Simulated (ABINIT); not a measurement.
The system is TlI.

```
CELL_PARAMETERS angstrom
4.19800 0.00000 0.00000
0.00000 4.19800 0.00000
0.00000 0.00000 4.19800
ATOMIC_POSITIONS crystal
Tl 0.00000 0.00000 0.00000
I 0.50000 0.50000 0.50000
```

Base run:

```yaml
Program: ABINIT 10.8.3 (patched build)
Functional: PBEsol
Potentials_or_basis: PseudoDojo NC SR PBEsol v0.4.1 standard
Cutoff: 952 eV
k_mesh: 6 × 6 × 6
Occupations: fermi-dirac, width 0.05 eV
Spin: no spin polarisation
```

Its results: band gap on the k mesh 1.52 eV, indirect (least direct gap 1.87 eV); pressure -0.9 GPa.

Problem. The run is repeated on the same cell with these changes: functional from PBEsol to r2SCAN; potentials or basis from PseudoDojo NC SR PBEsol v0.4.1 standard to JTH PAW PBE v2.0; cutoff from 952 eV to 707 eV. What comes out?

Solution. Band gap on the k mesh 1.95 eV, indirect (least direct gap 2.42 eV); pressure 0.5 GPa.

Caveats: spin-orbit coupling is left out, which as a rule narrows the gap of such compounds by several tenths of an eV; the PAW data sets were made with another functional, which shifts forces and pressure a little (some runs).

Wall times with 2 atoms in the input: PBEsol band structure, 50 s; r2SCAN band structure, 3.4 min. They ran on 4 MPI ranks of AMD EPYC 7R43 (Zen 3). Launch command: `mpirun --bind-to none -np 4 abinit run.abi > log 2>&1`. The times give a sense of scale, and aren't a controlled comparison. The hosts were shared with other jobs.
